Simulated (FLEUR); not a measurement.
# CsO2 in FLEUR: convergence with Kmax

The system is CsO2.

```
Cs O
1.0
    -2.23850    2.23850    3.67500
     2.23850   -2.23850    3.67500
     2.23850    2.23850   -3.67500
Cs O
1 2
Direct
  0.00000 0.00000 0.00000
  0.58110 0.58110 0.00000
  0.41890 0.41890 0.00000
```

| Quantity | Value |
| --- | --- |
| Program | FLEUR MaX-R8.1 (later development tree) |
| Task | convergence study |
| Functional | PBE |
| Potentials or basis | all-electron |
| Basis | FLAPW |
| Kmax | 2.6 1/bohr |
| k mesh | 6 × 6 × 6 |
| Occupations | fermi-dirac, width 0.05 eV |
| Spin | no spin polarisation |

These are the settings of the first run; the series varies Kmax, with any setting tied to it.

Hardware: 1 thread of AMD EPYC 7R43 64-Core Processor (Zen 3) (shared host).

```csv
Kmax,"energy less the tightest run, at zero smearing (meV/atom)",largest force (eV/Å),SCF cycles,CPU time (s),peak memory (GiB)
2.6,24347.50,47.195,19,120,0.13
3,14397.39,19.741,18,110,0.13
3.4,8388.03,9.040,19,150,0.13
3.8,4702.34,7.285,19,170,0.13
4.2,2469.73,8.609,18,200,0.13
4.6,1151.26,9.656,19,270,0.15
5,433.38,9.885,19,400,0.13
5.5,0.00,9.687,19,620,0.16
```

Not settled before the last step: the energy (to 1 meV/atom), the largest force (to 0.005 eV/Å). The tightest run that finished is the yardstick and may itself not be fully converged.

Caveat, for the tightest run too: the plane-wave cutoff is short for the small spheres of the light atoms, so energies, forces and moduli aren't converged; the cutoff is high for the widest sphere, where the basis turns nearly dependent and energies can drift low; an odd number of electrons without spin polarisation forces a metal; a magnetic or distorted state may lie lower. Spin-orbit coupling is left out, which matters for the levels of Cs.
